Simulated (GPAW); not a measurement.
TiZn3:

```
Zn Ti
1.0
     3.88083    0.00000    0.00000
     0.00000    3.88083    0.00000
     0.00000    0.00000    3.88083
Zn Ti
3 1
Direct
  0.50000 0.00000 0.50000
  0.50000 0.50000 0.00000
  0.00000 0.50000 0.50000
  0.00000 0.00000 0.00000
```

The cell comes from a database or a generator and needn't be the stable form of this composition.

Base run:

```yaml
Program: GPAW 26.7.0
Functional: PBE
Potentials_or_basis: GPAW PAW data sets (gpaw-data 1.2.1)
Cutoff: 600 eV
Basis: pw
k_mesh: 5 × 5 × 5
Occupations: fermi-dirac, width 0.05 eV
Spin: no spin polarisation
Hubbard_terms: Ti d U = 5 eV
```

Its results: band gap on the k mesh none (metal or under the smearing width); pressure 4.9 GPa.

Task: The run is repeated on the same cell with these changes: hubbard terms from Ti d U = 5 eV to Ti d U = 2 eV. What comes out?

Result: Band gap on the k mesh none (metal or under the smearing width); pressure 3.8 GPa.

Caveats: U without spin polarisation on a metal has little footing; the U is typed as a test and isn't derived for this compound.

Timing: of two timed runs behind this (PBE+U single point; inputs of 4 atoms), the shorter took 24 s of wall time and the longer 26 s, on one thread of Arm Neoverse V1. The hosts were shared with other jobs.
